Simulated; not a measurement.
Crystal: MgNi3C.

```xyz
5
Lattice="3.8089 0.0000 0.0000 0.0000 3.8089 0.0000 0.0000 0.0000 3.8089" Properties=species:S:1:pos:R:3 pbc="T T T"
Ni    1.9044    1.9044    0.0000
Ni    1.9044    0.0000    1.9044
Ni    0.0000    1.9044    1.9044
Mg    0.0000    0.0000    0.0000
C     1.9044    1.9044    1.9044
```

Program: an electronic-structure code. Alike in all runs: potentials or basis built-in PAW; cell as given; k mesh 7 × 7 × 7; cutoff (eV) 420.

Task: Order these runs on this cell by their pressure, lowest first.
A. level PBE; spin collinear, ferromagnetic start; smearing gaussian 0.015 eV
B. level RPBE; spin collinear, ferromagnetic start; smearing gaussian 0.02 eV
C. level PBEsol; spin collinear, ferromagnetic start; smearing gaussian 0.02 eV
D. level LDA; spin collinear, antiferromagnetic start; smearing gaussian 0.05 eV

Result: D (-11.2 GPa), C (-5.3 GPa), A (1.3 GPa), B (5.8 GPa).

Caveats: the starting moments weren't kept; the PAW data sets come from PBE, with cores solved anew for the run's functional, which leaves a small shift of forces and pressure (some runs).

Time and hardware: 4 timed runs behind this (inputs of 5 atoms) took 3.2 to 35 s of wall time each, on 2 threads of Arm Neoverse V1 or Intel Xeon 6975P-C (Granite Rapids). The hosts were shared with other jobs. The program was a development build.
